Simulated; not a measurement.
## Structure relaxation of Zr5Bi3

Computed with an electronic-structure code, DFT PBE, scalar-relativistic, plane waves, PAW.

The start is a database structure of Zr5Bi3, space group P6_3/mcm (No. 193).

Input of the last, converged step (default PAW datasets):

```yaml
crystal:
  lattice:
    - [8.7322735164, 0.0, 0.0]
    - [-4.3661367582, 7.562370698, 0.0]
    - [0.0, 0.0, 5.896375]
  atoms:
    - { symbol: Zr, position: [0.33333333, 0.66666667, 0.5] }
    - { symbol: Zr, position: [0.66666667, 0.33333333, 0.5] }
    - { symbol: Zr, position: [0.66666667, 0.33333333, 0.0] }
    - { symbol: Zr, position: [0.33333333, 0.66666667, 0.0] }
    - { symbol: Zr, position: [0.254668, 0.0, 0.75] }
    - { symbol: Zr, position: [0.745332, 0.0, 0.25] }
    - { symbol: Zr, position: [0.0, 0.254668, 0.75] }
    - { symbol: Zr, position: [0.0, 0.745332, 0.25] }
    - { symbol: Zr, position: [0.745332, 0.745332, 0.75] }
    - { symbol: Zr, position: [0.254668, 0.254668, 0.25] }
    - { symbol: Bi, position: [0.614394, 0.0, 0.75] }
    - { symbol: Bi, position: [0.385606, 0.0, 0.25] }
    - { symbol: Bi, position: [0.0, 0.614394, 0.75] }
    - { symbol: Bi, position: [0.0, 0.385606, 0.25] }
    - { symbol: Bi, position: [0.385606, 0.385606, 0.75] }
    - { symbol: Bi, position: [0.614394, 0.614394, 0.25] }
basis:
  ecutwfc: 420
kpoints:
  mp_grid: { grid: [6, 6, 6] }
hamiltonian:
  xc: pbe
scf:
  occupations: { method: gaussian, width: 0.1 }
output:
  forces: true
  stress: true
  eigenvalues: true
relax:
  adjacent_minimum: "off"
  f_tol: 0.01
  max_steps: 80
  cell: { stress_tol: 0.05 }
```

Launched as:

```bash
dft run input.yaml --threads 1 --pin off --max-ram 2560MiB --backend cpu --events-out ev --progress --plain --runs-dir out
```

It took 4.3 min on 1 thread of Intel(R) Xeon(R) 6975P-C (Granite Rapids), on a shared host, peak memory 1.3 GiB.

End of the output:

```
SCF converged after 9 iterations
Free energy (F): -116222.799523 eV
Harris-Foulkes:  -116222.799523 eV  (|F-HF|=1.46e-11)
Internal energy: -116222.687044 eV  (E = F + TS)
E sigma→0 (E₀):  -116222.743284 eV
Entropy (-TS):   -0.112479 eV (-7.030 meV/atom)
Fermi energy:    14.736982 eV
--- Per-component energies (eV) ---
  E_band       = -1201.254784
  E_kinetic    = 5159.964522
  E_local      = -14732.041826  (includes V_loc(G=0)·N_el)
  E_nonlocal   = 4161.167497
  E_hartree    = 4759.802490
  E_xc         = -2521.828370
  E_vxc        = -2775.010720  (∫ρ·V_xc dr)
  E_paw        = -93533.329501  (= ΣΔE_a)
  E_vpaw       = -2534.936828  (= ΣTr[D̂ρ^β])
  E_aug_tail   = -0.002408  (compensation charges beyond the density's cutoff)
  E_ewald      = -19516.419449
  E_smearing   = -0.112479  (= −TS)
  E_closure    =  0.000000  (closes the sum)
  Σ components = -116222.799523   (vs F -116222.799523, Δ=0.00e0)
--- Forces (eV/Å), atoms counted from 1 ---
  atom   1  Zr     0.00000000     0.00000000     0.00000000
  atom   2  Zr     0.00000000     0.00000000     0.00000000
  atom   3  Zr     0.00000000     0.00000000     0.00000000
  atom   4  Zr     0.00000000     0.00000000     0.00000000
  atom   5  Zr    -0.00134917     0.00000000     0.00000000
  atom   6  Zr     0.00134917     0.00000000     0.00000000
  atom   7  Zr     0.00067459    -0.00116842     0.00000000
  atom   8  Zr    -0.00067459     0.00116842     0.00000000
  atom   9  Zr     0.00067459     0.00116842     0.00000000
  atom  10  Zr    -0.00067459    -0.00116842     0.00000000
  atom  11  Bi    -0.00270388     0.00000000     0.00000000
  atom  12  Bi     0.00270388     0.00000000     0.00000000
  atom  13  Bi     0.00135194    -0.00234163     0.00000000
  atom  14  Bi    -0.00135194     0.00234163     0.00000000
  atom  15  Bi     0.00135194     0.00234163     0.00000000
  atom  16  Bi    -0.00135194    -0.00234163     0.00000000
  max |Σ_I F_I| component: 2.60e-18 eV/Å
--- Stress (GPa, compression-positive) ---
       -0.006838       0.000000       0.000000
        0.000000      -0.006838       0.000000
        0.000000       0.000000      -0.043902
  P = ⅓ Tr σ = -0.0192 GPa (-0.192 kbar)
--- Relaxed structure (4 steps of the walk, 3 accepted, 1 SCFs on fresh bases) ---
  F+E_penalty+E_count = -116222.79952305 eV   max|allowed force component| = 2.704e-3 eV/Å   (the final SCF, on the basis selected at the relaxed cell)
  cell:  # Å, volume = 385.3360 Å³
    - [8.701292, 0.000000, 0.0]
    - [-4.350646, 7.535540, 0.0]
    - [0.0, 0.0, 5.876807]
  atoms:
    - { symbol: Zr, position: [0.333333, 0.666667, 0.500000] }
    - { symbol: Zr, position: [0.666667, 0.333333, 0.500000] }
    - { symbol: Zr, position: [0.666667, 0.333333, 0.000000] }
    - { symbol: Zr, position: [0.333333, 0.666667, 0.000000] }
    - { symbol: Zr, position: [0.252651, 0.000000, 0.750000] }
    - { symbol: Zr, position: [0.747349, 0.000000, 0.250000] }
    - { symbol: Zr, position: [0.0, 0.252651, 0.750000] }
    - { symbol: Zr, position: [0.000000, 0.747349, 0.250000] }
    - { symbol: Zr, position: [0.747349, 0.747349, 0.750000] }
    - { symbol: Zr, position: [0.252651, 0.252651, 0.250000] }
    - { symbol: Bi, position: [0.613484, 0.000000, 0.750000] }
    - { symbol: Bi, position: [0.386516, 0.000000, 0.250000] }
    - { symbol: Bi, position: [0.000000, 0.613484, 0.750000] }
    - { symbol: Bi, position: [0.000000, 0.386516, 0.250000] }
    - { symbol: Bi, position: [0.386516, 0.386516, 0.750000] }
    - { symbol: Bi, position: [0.613484, 0.613484, 0.250000] }
```

Total energies depend on the potentials used, so only differences within one code and one set of settings carry meaning.

The result has space group P6_3/mcm (No. 193). Zr on Wyckoff site d (4 atoms of the primitive cell) has 2 Zr at 2.94 Å, 6 Bi at 3.07 Å and 6 Zr at 3.62 Å; Zr on Wyckoff site g (6 atoms of the primitive cell) is coordinated by 2 Bi at 2.96 Å, 3 Bi at 3.14–3.16 Å and 10 Zr at 3.62–3.81 Å; around Bi lie 9 Zr at 2.96–3.16 Å and 2 Bi at 3.54 Å.

Against the elements it lies at -0.32 eV/atom. Energies over the elements count from the elements' standard structures at the same level, with no empirical corrections.

The k mesh leaves about 4 meV/atom of noise in metals. Spin–orbit coupling is left out.

Symmetry constrained the relaxation, so the result can be a saddle point.